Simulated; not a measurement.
The polar optical mode of MgSe at 1 GPa, worked through

Theory: DFT PBEsol, scalar-relativistic, plane waves, PAW. Cutoff 420 eV, 8×8×8 k-points (Γ-centred), fixed occupations. No spin polarisation. Phonons by linear response, acoustic sum rule imposed.

The cell, relaxed at 1 GPa:
```xyz
2
Lattice="0.0000 2.9486 2.9486 2.9486 0.0000 2.9486 2.9486 2.9486 0.0000" Properties=species:S:1:pos:R:3 pbc="T T T"
Mg    0.0000    0.0000    0.0000
Se    1.4743    1.4743    1.4743
```

Linear response gives ν_TO = 278.3 cm⁻¹, Born charges ±1.879 e (positive on Mg) and ε∞ = 4.760. The primitive cell holds 51.271 Å³, and the masses are 24.305 and 78.971 amu.

Problem. Find ν_LO and the static dielectric constant.

Solution. The long-wave field adds a restoring force: ω_LO² − ω_TO² = Z*²e²/(ε_vac ε∞ μV). In these units ν_LO² − ν_TO² = 4.92064×10⁷ Z*²/(μ V ε∞) cm⁻², with μ = m₁m₂/(m₁ + m₂) = 18.585 amu: 38290 cm⁻². So ν_LO = √(278.3² + 38290) = 340.2 cm⁻¹, and the run gives 340.2. Lyddane–Sachs–Teller then gives ε0 = ε∞ (ν_LO/ν_TO)² = 7.11, against 7.11 in the run (it forms both from the same three quantities, so the match checks the arithmetic only). Between ν_TO and ν_LO the dielectric function is negative and an undamped crystal reflects fully: a reststrahlen band from 29.4 to 35.9 μm.

Problem. What do the Clausius–Mossotti polarisability and the Szigeti charge come to?

Solution. With the Lorentz local field, α = (3V/4π)(ε∞ − 1)/(ε∞ + 2) = 6.81 Å³ for the pair, and e_S = 3Z*/(ε∞ + 2) = 0.83 e. The Born charge includes the electrons' response to the dipole's own local field, and e_S takes that enhancement out. The Lorentz field assumes point-like polarisable ions, a poor picture once ε∞ is this large, since the electron clouds then overlap or are shared, so both numbers are formal here.

Problem. How strongly does a slow electron couple to the LO mode?

Solution. For one isotropic parabolic band, Fröhlich's constant is α_F = (1/ε∞ − 1/ε0) √(m* Ry/ħω_LO), with Ry = 13.606 eV, ħω_LO = 42.2 meV and m* in free-electron masses: α_F = 0.0695 × 17.96 × √m* = 1.25 √m*. The band mass isn't part of this run; for m* = 0.1, 0.3 and 1 it gives 0.39, 0.68, 1.25. In weak coupling the polaron lies α_F ħω_LO below the band edge (29 meV at m* = 0.3) with a mass m*(1 + α_F/6); past α_F of about 5 or 6 that expansion fails. A semilocal functional's ε∞ tends to be too large, which taken alone lowers α_F.

This zinc-blende form isn't the usual stable structure of the compound.

Time and hardware: the PBEsol phonon run behind this took 2 min of wall time on one thread (processor not recorded). Launch command: `dft run input.yaml --threads 1 --pin off --max-ram 1228MiB --backend cpu --events-out ev --progress --plain --runs-dir out`. The program was a development build.
